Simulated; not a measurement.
A crystal relaxed with r2SCAN in a PAW code has space group P-3m1 (No. 164) and a = 4.752 Å, c = 7.700 Å.

```tsv
atom	site	x	y	z
Xx	1a	0.0000	0.0000	0.0000
Mg	2d	0.6667	0.3333	0.3717
Bi	2d	0.3333	0.6667	0.2420
```

r2SCAN gives an indirect gap of 1.10 eV, from Γ to M; the least direct gap is 1.14 eV at Γ. A second conduction valley, at Γ, lies only 34 meV higher, so their order isn't settled. The HSE06 gap is direct at Γ: 1.07 eV. With PBE the gap is 0.52 eV and direct, at Γ. Meshes: r2SCAN 6×6×4, HSE06 6×6×2, PBE 6×6×4.

Q: Which element is Xx?
A. Ca
B. Sr
C. Be
D. Ba

A: A. Xx is Ca: CaMg2Bi2 (P-3m1) from a database structure. Around Ca lie 6 Bi at 3.32 Å; around Mg lie 4 Bi at 2.92–2.97 Å; around Bi lie 4 Mg at 2.92–2.97 Å and 3 Ca at 3.32 Å.

No spin polarisation and no zero-point or thermal motion.

Spin-orbit coupling is left out; in compounds of Pb, Bi, Tl or Hg it can lower a gap by up to about 1 eV, split its edges or invert the bands.

The meshes of the hybrids are coarse, so their gaps aren't converged to the digits shown.

Timing: 7 timed runs behind this (inputs of 5 atoms) took 4.1 s to 1.7 min of wall time each (median 9.2 s), on 2 threads of AMD EPYC 7R13 (Zen 3), plus one NVIDIA H100 GPU for 2 of the runs. The hosts were shared, and the program was a development build.
